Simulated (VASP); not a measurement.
PdAu3:

```
CELL_PARAMETERS angstrom
4.07108 0.00000 0.00000
0.00000 4.07108 0.00000
0.00000 0.00000 4.07108
ATOMIC_POSITIONS crystal
Pd 0.00000 0.00000 0.00000
Au 0.00000 0.50000 0.50000
Au 0.50000 0.00000 0.50000
Au 0.50000 0.50000 0.00000
```

The cell comes from a database or a generator and needn't be the stable form of this composition.

Base run:

- Program: VASP 6.6.1
- Functional: PBE
- Potentials or basis: VASP PAW PBE potentials, release 64 (Pd, Au)
- Cutoff: 520 eV
- k mesh: 6 × 6 × 6
- Occupations: methfessel-paxton, width 0.15 eV
- Spin: no spin polarisation

Its results: band gap on the k mesh none (metal or under the smearing width); pressure 3.1 GPa.

After a change of settings the same cell gave: band gap on the k mesh none (metal or under the smearing width); pressure 2.0 GPa. Which change was it?
A. k mesh from 6 × 6 × 6 to 4 × 4 × 4
B. k mesh from 6 × 6 × 6 to 3 × 3 × 3; further incar settings from ALGO = Normal; EDIFF = 1e-06; NBANDS = 30 to ALGO = Normal; EDIFF = 1e-07; NBANDS = 30
C. k mesh from 6 × 6 × 6 to 2 × 2 × 2

A.

Caveats: some runs use coarse meshes.

Timing: 4 timed runs behind this (PBE single point; inputs of 4 atoms) took 12 to 36 s of wall time each, on one MPI rank of Intel Xeon Platinum 8375C (Ice Lake). Launch command: `mpirun -np 1 vasp_std > vasp.out`. The hosts were shared with other jobs.
